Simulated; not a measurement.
Cell and atoms are relaxed with the symmetry kept. Start:

```cif
data_structure
_symmetry_space_group_name_H-M 'Pm-3m'
_symmetry_Int_Tables_number 221
_cell_length_a 5.2400
_cell_length_b 5.2400
_cell_length_c 5.2400
_cell_angle_alpha 90.000
_cell_angle_beta 90.000
_cell_angle_gamma 90.000
_cell_volume 143.88
loop_
_atom_site_label
_atom_site_type_symbol
_atom_site_symmetry_multiplicity
_atom_site_Wyckoff_symbol
_atom_site_fract_x
_atom_site_fract_y
_atom_site_fract_z
_atom_site_occupancy
K1 K 3 c 0.50000 0.50000 0.00000 1
Au1 Au 1 a 0.00000 0.00000 0.00000 1
O1 O 1 b 0.50000 0.50000 0.50000 1
```

Theory: DFT PBE, scalar-relativistic, plane waves, PAW.

Settings: cutoff 420 eV, Γ-centred mesh 8×8×8 on the computed 5-atom cell, Gaussian smearing of 0.02 eV; no spin polarisation.

Question: What does it relax to?

Answer: The volume increases by 1.25 Å³/atom to 30.02 Å³/atom, and the energy falls by 3.3 meV/atom. Final structure:
Space group Pm-3m (No. 221). a = 5.315 Å, b = 5.315 Å, c = 5.315 Å, α = 90.00°, β = 90.00°, γ = 90.00°
```
atom site symmetry x y z
   K    3c    4/mm.m  0.5000  0.5000  0.0000
  Au    1a m-3m  0.0000  0.0000  0.0000
   O    1b m-3m  0.5000  0.5000  0.5000
```

Spin–orbit coupling is left out, which can shift energies with elements as heavy as these.

Timing: the PBE cell relaxation behind this (5 atoms in its input) took 64 s (wall time) on one thread (processor not recorded). The program was a development build.
